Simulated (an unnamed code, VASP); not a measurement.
**One calculation of MgSn, two programs**

```
Sn Mg
1.0
     0.00000    2.93562    2.93562
     2.93562    0.00000    2.93562
     2.93562    2.93562    0.00000
Sn Mg
1 1
Cartesian
  2.9356 2.9356 2.9356
  0.0000 0.0000 0.0000
```

Change from the starting cell: volume scaled by 0.94.

Alike in both runs: task single point; functional PBE; k mesh 8 × 8 × 8; occupations fermi-dirac, width 0.05 eV; no spin polarisation.

|  | VASP | unnamed code |
| --- | --- | --- |
| version | VASP 6.6.1 | unnamed code |
| potentials or method | VASP PAW PBE potentials, release 64 (Sn_d, Mg) | unnamed-code PAW |
| plane-wave cutoff (eV) | 520 | 420 |
| valence electrons in the cell | 16 | 24 |

The unnamed code gave:

```
gap on the k mesh at the Fermi level (eV) : none
pressure (GPa)                            : 2.7
```

Estimate VASP's values.

gap on the k mesh at the Fermi level (eV): none; pressure (GPa): 2.5.

A gap of «none» marks a metal or a gap that the smearing closes. The two sets of potentials don't hold the same shells in valence.

Time and hardware:

- unnamed code: 0.9 s of wall time on 2 threads of an Arm Neoverse V2, started by `dft run input.yaml --threads 2 --pin off --max-ram 5120MiB --backend cpu --events-out ev --progress --plain --runs-dir out`.

Each run was timed once on a shared host, so it is rough. A time includes anything else that the run computed. The unnamed code was a development build. These times show the scale of the cost.
